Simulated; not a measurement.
## Formation energy of GdSF

The computed numbers are results of PBE, scalar-relativistic (collinear spin) in a plane-wave PAW code at 420 eV, Γ-centred 8×8×4 mesh, 0.05 eV Gaussian smearing; PAW files: the program's generated set soft_2.

The chain of runs began from a cell as deposited in COD, expanded in volume.

It takes space group P4/nmm (No. 129, tetragonal). Conventional cell: a = 3.849 Å, b = 3.849 Å, c = 6.916 Å, α = 90.00°, β = 90.00°, γ = 90.00°. Gd (site symmetry 4mm) has 4 F at 2.50 Å and 5 S at 2.86 Å as nearest neighbours. S (site symmetry 4mm) has 5 Gd at 2.86 Å and 4 F at 3.12 Å as nearest neighbours. F (site symmetry -4m2) is surrounded by 4 Gd at 2.50 Å and 4 F at 2.72 Å. (Shells end 15 % past the nearest neighbour.)

The elements were computed in their standard states (gases as isolated molecules) with the same datasets, cutoff and functional. The compound's run is ferromagnetic, with site spin moments Gd 6.86 μB. Total energies depend on the potentials used, so only differences within one code and one set of settings carry meaning.

Energy of the relaxed cell (6 atoms, smearing extrapolated to zero): -22097.667 eV. Elements, in eV/atom: Gd -9332.227, S -902.059, F -805.594.

**Question.** What is the formation energy?

**Answer.** [-22097.667 − (2 × -9332.227 + 2 × -902.059 + 2 × -805.594)] / 6 = -2.98 eV/atom, or -288 kJ per mole of atoms.

The value is for 0 K, without zero-point energy and without any correction for the binding of gas molecules. Uncorrected semilocal values for oxides, chalcogenides and halides often miss by tenths of an eV an atom. A negative value shows stability against the elements alone, not against other compounds or structures.

Bader charges against formal ones: Gd +2.00 (+3), S −1.19 (−2), F −0.81 (−1). The cations give up 67 % of the formal charge; Bader charges stay under formal ones because the anions' density reaches into the cations' basins.

Formal charges Gd³⁺, S²⁻, F⁻ leave Gd³⁺ with an open 4f⁷ shell. A part-filled shell gives a gap only if something splits it: here on each such atom exchange fills one spin channel and leaves the other empty, so the half-filled shell acts almost as a closed one, and the gap is 1.10 eV.

Semilocal functionals without a U place occupied f levels too high and empty ones too low, so gaps that touch them come out too small. Spin–orbit coupling, which matters for such heavy elements, is left out. The run wasn't fully tested for a lower electronic state. Site moments are of spin, integrated over atomic spheres.

The run behind this (6 atoms in its input, 2 SCF iterations) took 42 s of wall time on 4 threads of Arm Neoverse V2, with a peak memory of 1.1 GiB. The command was `dft run input.yaml --threads 4 --pin off --max-ram 8192MiB --backend cpu --events-out ev --progress --plain --runs-dir out`. The host was shared, and the program was a development build.
